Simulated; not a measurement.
# MnGaGe: the effect of fixed moment

MnGaGe:

```
Ge Ga Mn
1.0
     3.94596    0.00000    0.00000
     0.00000    3.94596    0.00000
     0.00000    0.00000    5.91088
Ge Ga Mn
2 2 2
Direct
  0.50000 0.00000 0.71905
  0.00000 0.50000 0.28095
  0.50000 0.00000 0.29623
  0.00000 0.50000 0.70377
  0.50000 0.50000 0.00000
  0.00000 0.00000 0.00000
```

The cell is a database's computed one.

Alike in all runs:

| Item | Value |
| --- | --- |
| Program | unnamed code |
| Task | single point |
| Functional | PBEsol |
| Potentials or basis | built-in PAW |
| Cutoff | 420 eV (not typed: the program's choice for these potentials) |
| k mesh | 6 × 6 × 4 |
| Occupations | fermi-dirac, width 0.05 eV |

| fixed moment | spin | starting moments | energy over the lowest run (meV/atom) | pressure (GPa) | largest force (eV/Å) |
| --- | --- | --- | --- | --- | --- |
| 0 | collinear spin, program default start | - | 133.0 | -10.7 | 1.42 |
| 2 | collinear spin, ferromagnetic start | [0.0, 0.0, 0.0, 0.0, 1.0, 1.0] μB | ? | ? | ? |
| 4 | collinear spin, ferromagnetic start | [0.0, 0.0, 0.0, 0.0, 2.0, 2.0] μB | 0.0 | -6.6 | 0.41 |
| 6 | collinear spin, ferromagnetic start | [0.0, 0.0, 0.0, 0.0, 3.0, 3.0] μB | 59.6 | -0.7 | 0.04 |
| 8 | collinear spin, ferromagnetic start | [0.0, 0.0, 0.0, 0.0, 4.0, 4.0] μB | 246.3 | 7.2 | 0.38 |
| 10 | collinear spin, ferromagnetic start | [0.0, 0.0, 0.0, 0.0, 5.0, 5.0] μB | 629.7 | 16.8 | 0.90 |
| 12 | collinear spin, ferromagnetic start | [0.0, 0.0, 0.0, 0.0, 6.0, 6.0] μB | 1209.0 | 26.6 | 1.32 |
| 16 | collinear spin, ferromagnetic start | [0.0, 0.0, 0.0, 0.0, 8.0, 8.0] μB | 2897.1 | 48.9 | 2.41 |

Q: What does the run with fixed moment 2 give?

A: Energy over the lowest run 71.9 meV/atom; pressure -9.8 GPa; largest force 1.20 eV/Å.

Worked out: A parabola through the other rows of the energy over the lowest run, of slope -67.1 meV/atom per unit of fixed moment there, gives -29.7 meV/atom, against the run's 71.9. A parabola through the other rows of the pressure, of slope 1.61 GPa per unit of fixed moment there, gives -9.2 GPa, against the run's -9.8. A parabola through the other rows of the largest force, of slope -0.205 eV/Å per unit of fixed moment there, gives 0.79 eV/Å, against the run's 1.20.

Caveats: the total moment is fixed, so each spin has its own Fermi level; the PAW data sets come from PBE, with cores solved anew for the run's functional, which leaves a small shift of forces and pressure; the thresholds are loose for stress; forces of over 1 eV/Å show positions far from the minimum, so gaps and moduli don't describe the material at rest (some runs); the pressure on the cell as given is tens of GPa (some runs).

Time and hardware: 8 timed runs behind this (PBEsol single point; inputs of 6 atoms) took 9.7 to 21 s of wall time each (median 14 s), on 2 threads of Arm Neoverse V2. Launch command: `dft run input.yaml --threads 2 --pin off --max-ram 5632MiB --backend cpu --events-out ev --progress --plain --runs-dir out`. The hosts were shared with other jobs. The program was a development build.
